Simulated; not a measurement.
Clamped-ion strain scan in CaGaSnH

Method: DFT PBEsol, scalar-relativistic, plane waves, PAW. Cutoff 420 eV, Γ-centred 12×12×8 k-points, Gaussian smearing of 0.03 eV. No spin polarisation. Energies are free energies at this smearing, counted from the undisturbed cell; pressure is positive in compression.

Reference structure (as given, not relaxed at this level; it stands at -2.3 GPa, and it needn't be the usual structure):

```
CELL_PARAMETERS angstrom
4.38520 0.00000 0.00000
-2.19260 3.79769 0.00000
0.00000 0.00000 4.96790
ATOMIC_POSITIONS crystal
Ca 0.33333 0.66667 0.00000
Ga 0.00000 0.00000 0.61640
Sn 0.66667 0.33333 0.44650
H 0.00000 0.00000 0.96400
```

The cell is strained by ε times the Voigt pattern (0, 0, 0, 0, 1, 0) (xx, yy, zz, yz, xz, xy; engineering shear) with fractional coordinates fixed.

```tsv
ε	ΔE (meV/atom)	stress summed along the pattern (GPa, tension positive)	pressure (GPa)	gap on the mesh (eV)
-0.0600	6.9	-1.83	-2.1	0.00
-0.0300	1.7	-0.92	-2.2	0.11
0.0000	0.0	0.00	-2.3	0.19
0.0150	0.4	?	?	0.15
0.0450	3.8	1.37	-2.2	0.07
```

(1) Give the withheld values.

## Answers

(1) stress summed along the pattern (GPa, tension positive) at ε = 0.0150: 0.46; pressure (GPa) at ε = 0.0150: -2.2.

Timing: 5 of the runs behind this (PBEsol single point; inputs of 4 atoms) took 26 s to 2.7 min of wall time each (median 1.9 min), on one thread of Arm Neoverse V1 or Arm Neoverse V2. Launch command: `dft run input.yaml --threads 1 --pin off --max-ram 2560MiB --backend cpu --events-out ev --progress --plain --runs-dir out`. The hosts were shared, so the times are rough. The program was a development build.
